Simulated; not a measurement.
## Mg2C3 (C2/m)

Method: DFT PBEsol, scalar-relativistic, plane waves, PAW.

Settings: cutoff 420 eV, Γ-centred mesh 8×8×6 on the computed 5-atom cell, Gaussian smearing of 0.02 eV; no spin polarisation.

The structure is relaxed at this level of theory with its symmetry kept. Whether it is the stable form of this composition wasn't checked.

Space group C2/m (No. 12). a = 4.797 Å, b = 4.655 Å, c = 4.978 Å, α = 90.00°, β = 104.03°, γ = 90.00°
```csv
atom,site,symmetry,x,y,z
Mg,4i,m,0.3093,0.5000,0.1996
C,4i,m,0.8003,0.5000,0.2628
C,2d,2/m,0.0000,0.5000,0.5000
```

(1) Formation energy from the elements' standard states (uncorrected)?

(2) Kohn–Sham band gap?

(3) Löwdin character of the top 1 eV of the valence band?

(4) Löwdin character of the lowest 1 eV of the conduction band?

(5) Electron masses at the edge by Cartesian direction of the standard setting (m_e; degenerate bands sorted by energy; no spin-orbit coupling)?

(6) Hole masses at the edge by Cartesian direction of the standard setting (m_e; degenerate bands sorted by energy; no spin-orbit coupling)?

(7) Bulk modulus?

(8) Its pressure derivative?

(9) Electronic dielectric constant xx, yy, zz of the standard setting (independent particles)?

Answers

(1) +0.215 eV/atom.

(2) 1.68 eV, indirect from (-0.068, -0.068, -0.406) to Y.

(3) C 2p 92 %, unprojected 4 %.

(4) C 2p 54 %, Mg 3s 22 %, unprojected 20 %.

(5) x: 1.4; y: 0.51; z: 0.16.

(6) x: 1.5; y: 2.0; z: 0.68.

(7) 111 GPa.

(8) 4.2.

(9) 8.0, 5.8, 12.3.

Cost: 12 runs of about 18 core-minutes in all, on Arm Neoverse N1 (shared hosts).